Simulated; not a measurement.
# Two states of GdCo₅

```xyz
6
Lattice="4.9495 0.0000 0.0000 -2.4747 4.2864 0.0000 0.0000 0.0000 3.9805" Properties=species:S:1:pos:R:3 pbc="T T T"
Co    2.4747    0.0000    1.9903
Co    1.2374    2.1432    1.9903
Co   -1.2374    2.1432    1.9903
Co   -0.0002    2.8577    0.0000
Co    2.4745    1.4286    0.0000
Gd    0.0000    0.0000    0.0000
```

Method: r2SCAN, with U = 4.34 eV and J = 0.74 eV on Co d, U = 5.08 eV and J = 0.88 eV on Gd f (all-electron-ortho-atomic projectors); PAW, plane waves to 500 eV, 4×4×5 Γ-centred mesh, fermi-dirac occupations (width 0.0168 eV), atoms fixed.

State A: Co1 up, Co2 down, Co3 up, Co4 down, Co5 up, Gd6 down (collinear spin). State B: Co1 down, Co2 up, Co3 down, Co4 down, Co5 down, Gd6 up (collinear spin).

Task: Which state is lower, and how do they differ?

Result: State B is lower by 6.2 meV an atom at zero smearing. So small a gap isn't resolved on this mesh where a state is a metal.

| state | free energy (meV/atom) | largest moment in a small sphere (μB) | net moment (μB/cell) | gap on mesh (eV) | pressure (GPa) | largest force (eV/Å) |
| --- | --- | --- | --- | --- | --- | --- |
| A | 6.2 | 7.25 | 6.11 | metal | 22.9 | 0.30 |
| B | 0.0 | 7.25 | 2.23 | metal | 21.7 | 0.08 |

Origin: a database entry at a rescaled volume. Caveats: the k mesh is coarse if the cell is a metal; atoms or cell far from equilibrium.

Time and hardware: of two timed runs behind this (inputs of 6 atoms), the shorter took 4.9 min of wall time and the longer 6.1 min, on one thread (processor not recorded). The program was a development build.
